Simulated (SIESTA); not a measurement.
InP:

```
In P
1.0
     4.16811    0.00000    0.00000
    -2.08406    3.60969    0.00000
     0.00000    0.00000    6.83999
In P
2 2
Direct
  0.33333 0.66667 0.00020
  0.66667 0.33333 0.50020
  0.33333 0.66667 0.37480
  0.66667 0.33333 0.87480
```

Measurements of this composition are mostly on another form, of space group No. 216.

Base run:

| Property | Result |
| --- | --- |
| Program | SIESTA 5.4.2 |
| Functional | PBEsol |
| Potentials or basis | PseudoDojo 0.4 standard (PBEsol files) |
| Basis | DZP (energy shift 0.003 Ry; two zetas on semicore shells) |
| Grid cutoff | 500 Ry |
| Energy shift | 0.003 Ry |
| k mesh | 7 × 7 × 4 |
| Occupations | fermi-dirac, width 0.05 eV |
| Spin | no spin polarisation |

Its results: band gap on the k mesh 0.65 eV, direct; pressure -0.5 GPa.

**Question.** The run is repeated on the same cell with these changes: functional from PBEsol to LDA; potentials or basis from PseudoDojo 0.4 standard (PBEsol files) to PseudoDojo 0.4 standard (LDA files). What comes out?

**Answer.** Band gap on the k mesh 0.52 eV, direct; pressure -2.4 GPa.

Caveats: spin-orbit coupling is left out, which moves the levels of the heavy elements; the basis of atomic orbitals isn't converged, which shifts pressures, moduli and gaps.

Wall time of the runs with 4 atoms in the input: LDA band structure, 55 s; PBEsol band structure, 56 s. They ran on one thread of Arm Neoverse V2. Launch command of the longer: `siesta < InP.fdf > InP.out 2>&1`. The times give a sense of scale, and aren't a controlled comparison. The hosts were shared with other jobs, which can slow a run.
